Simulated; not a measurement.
Here is a calculation.

The input input.yaml:

```yaml
crystal:
  lattice:
    - [3.9012, 0.0, 0.0]
    - [0.0, 3.9012, 0.0]
    - [0.0, 0.0, 3.9012]
  atoms:
    - { symbol: Ta, position: [0.0, 0.0, 0.0] }
    - { symbol: F, position: [0.0, 0.0, 0.5] }
    - { symbol: F, position: [0.0, 0.5, 0.0] }
    - { symbol: F, position: [0.5, 0.0, 0.0] }
kpoints:
  mp_grid: { grid: [7, 7, 7] }
  band_path:
    path:
      - [0.0, 0.0, 0.0]
      - [0.0, 0.5, 0.0]
      - [0.5, 0.5, 0.0]
      - [0.0, 0.0, 0.0]
      - [0.5, 0.5, 0.5]
      - [0.0, 0.5, 0.0]
    npoints: 8
scf:
  occupations: { method: fermi_dirac, width: 0.05 }
hamiltonian:
  xc: pbe
  pseudopotentials: { kind: all_electron, lapw: { basis_error: 0.002 } }
output:
  forces: true
  stress: true
  eigenvalues: true
```

Potentials or basis: all-electron LAPW, scalar-relativistic.

Launch:

```sh
$ dft run input.yaml --threads 2 --pin off --max-ram 8192MiB --backend cpu --events-out ev --progress --plain --runs-dir out
```

Predict the band gap along the path.

none (metal or under the smearing width).

Estimate the pressure.

25.7 GPa.

Levels at the corners of the path, in eV from the Fermi level:
| point | band 33 | band 34 | band 35 | band 36 | band 37 | band 38 | band 39 | band 40 |
| --- | --- | --- | --- | --- | --- | --- | --- | --- |
| Γ | -9.19 | -9.19 | -9.19 | -1.23 | -1.23 | -1.23 | -0.51 | 2.63 |
| X | -9.40 | -9.21 | -9.21 | -1.14 | 0.37 | 0.37 | 2.24 | 2.37 |
| M | -9.64 | -9.64 | -8.63 | 0.48 | 0.48 | 1.49 | 3.32 | 4.87 |
| Γ | -9.19 | -9.19 | -9.19 | -1.23 | -1.23 | -1.23 | -0.51 | 2.63 |
| R | -8.62 | -8.62 | -8.62 | 1.78 | 1.78 | 1.78 | 3.66 | 7.50 |
| X | -9.40 | -9.21 | -9.21 | -1.14 | 0.37 | 0.37 | 2.24 | 2.37 |

Caveat: spin-orbit coupling is left out, which moves the levels of the heavy elements.

Timing: the PBE band structure behind this (4 atoms in its input) took 22 s (wall time) on 2 threads of Arm Neoverse V2, with a peak memory of 0.45 GiB. The host was shared, and the program was a development build.
